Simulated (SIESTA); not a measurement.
The system is NbAgO3.

```
Ag Nb O
1.0
     4.02399    0.00000    0.00000
     0.00000    4.02399    0.00000
     0.00000    0.00000    4.02399
Ag Nb O
1 1 3
Direct
  0.50000 0.50000 0.50000
  0.00000 0.00000 0.00000
  0.00000 0.00000 0.50000
  0.00000 0.50000 0.00000
  0.50000 0.00000 0.00000
```

The cell comes from a database or a generator and needn't be the stable form of this composition.

Base run:

- Program: SIESTA 5.4.2
- Functional: LDA
- Potentials or basis: PseudoDojo 0.4 standard (LDA files)
- Basis: DZP (energy shift 0.003 Ry; two zetas on semicore shells)
- Grid cutoff: 800 Ry
- Energy shift: 0.003 Ry
- k mesh: 7 × 7 × 7
- Occupations: fermi-dirac, width 0.05 eV
- Spin: no spin polarisation

Its results: band gap on the k mesh 1.19 eV, indirect (least direct gap 1.35 eV); pressure -11.0 GPa.

Task: The run is repeated on the same cell with these changes: functional from LDA to PBEsol; potentials or basis from PseudoDojo 0.4 standard (LDA files) to PseudoDojo 0.4 standard (PBEsol files). What comes out?

Result: Band gap on the k mesh 1.20 eV, indirect (least direct gap 1.35 eV); pressure -6.2 GPa.

Caveats: short orbitals over semicore shells can move pressures by several GPa; the basis of atomic orbitals isn't converged, which shifts pressures, moduli and gaps.

A k mesh can miss the band edges.

Wall times with 5 atoms in the input: LDA band structure, 1.8 min; PBEsol band structure, 1.9 min. They ran on one thread of Arm Neoverse V1. Launch command of the longer: `siesta NbAgO3.fdf > NbAgO3.out 2>&1`. The times give a sense of scale, and aren't a controlled comparison. The hosts were shared, so the times are rough.
